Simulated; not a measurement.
Computed properties of YAl2

```
Y Al
1.0
     0.00000    3.92444    3.92444
     3.92444    0.00000    3.92444
     3.92444    3.92444    0.00000
Y Al
2 4
Direct
  0.25000 0.25000 0.25000
  0.00000 0.00000 0.00000
  0.62500 0.12500 0.62500
  0.62500 0.62500 0.12500
  0.12500 0.62500 0.62500
  0.62500 0.62500 0.62500
```

Atom numbers follow the list: Y1, Y2, Al3, Al4, Al5, Al6.

The conventional cell has a = 7.849 Å, b = 7.849 Å, c = 7.849 Å, α = 90.00°, β = 90.00°, γ = 90.00°. Y (atom 1) has 12 Al at 3.25 Å and 4 Y at 3.40 Å as nearest neighbours. Around Al (atom 3) lie 6 Al at 2.77 Å.

The cell is the one relaxed in the Materials Project (mp-2322), not relaxed further here; entries there can be hypothetical.

All numbers are computed: DFT, PBE, all-electron LAPW, scalar-relativistic; DFT, PBE, PAW with the program's default frozen-core files, scalar-relativistic.

For LAPW: a Γ-centred 8×8×8 k mesh, Fermi–Dirac smearing of 0.03 eV, basis error target 1 meV/atom, no spin polarisation. PAW takes a cutoff of 420 eV at this cell. The runs share mesh, smearing and spin set-up. Values come from LAPW unless marked.

```json
{
 "Pressure at this cell": "8.2 kbar",
 "Band gap": "none: bands cross the Fermi level, a metal",
 "Density of states at the Fermi level (0.2 eV bin)": "3.85 states/eV per cell",
 "Löwdin charges (with 0.13 e of the cell spilling out of the atomic basis, so their sizes and signs hang on that basis)": "Y1 0.42, Al3 -0.18 e",
 "Bader charges (from the PAW run)": "Y1 +1.25, Al3 -0.62 e",
 "Volume per atom": "136.0 bohr³"
}
```

Of two timed runs behind this (inputs of 6 atoms), the shorter took 19 s of wall time and the longer 51 s, on 2 threads (processor not recorded). Launch command: `dft run input.yaml --threads 2 --pin off --max-ram 6144MiB --backend cpu --events-out ev --progress --plain --runs-dir out`. The program was a development build.
